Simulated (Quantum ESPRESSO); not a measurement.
AlIr under changes of volume

One of the cells (13.427 Å³/atom); the others are scaled copies at fixed shape and fractional positions:

```
CELL_PARAMETERS angstrom
2.99455 0.00000 0.00000
0.00000 2.99455 0.00000
0.00000 0.00000 2.99455
ATOMIC_POSITIONS crystal
Ir 0.50000 0.50000 0.50000
Al 0.00000 0.00000 0.00000
```

The cell comes from a database or a generator and needn't be the stable form of this composition.

* Program: Quantum ESPRESSO 7.5
* Functional: r2SCAN
* Potentials or basis: SG15 PBE 1.2
* Cutoff: 1020 eV
* Density cutoff: 4082 eV
* k mesh: 7 × 7 × 7
* Occupations: fermi-dirac, width 0.05 eV
* Spin: no spin polarisation

```tsv
volume (Å³/atom)	energy over the lowest point (meV/atom)	pressure (GPa)
12.621	41.95	17.8
12.890	17.81	11.1
13.158	4.18	5.2
13.427	0.00	-0.1
13.695	4.25	-4.9
13.964	?	?
14.232	34.59	-13.0
```

Question: What does the run at 13.964 Å³/atom give?

Answer: Energy over the lowest point 16.05 meV/atom; pressure -9.2 GPa.

Worked out: A Birch-Murnaghan fit of order 3 (a polynomial in V^(-2/3)) to the other rows has its minimum at 13.42 Å³/atom with B0 = V·E''(V) = 252 GPa and B' = 4.5. It gives 16.06 meV/atom at 13.964 Å³/atom, against the run's 16.05, and -dE/dV = -9.1 GPa, against -9.2.

Energies are extrapolated to zero smearing.

Caveats: the potentials were made for another functional, which shifts forces and pressure.

Time and hardware: 7 timed runs behind this (r2SCAN single point; inputs of 2 atoms) took 49 to 57 s of wall time each (median 55 s), on 2 MPI ranks of Intel Xeon 6975P-C (Granite Rapids). Launch command: `OMP_NUM_THREADS=1 mpirun -n 2 pw.x -nk 2 -in pw.in > pw.out`. The hosts were shared, so the times are rough.
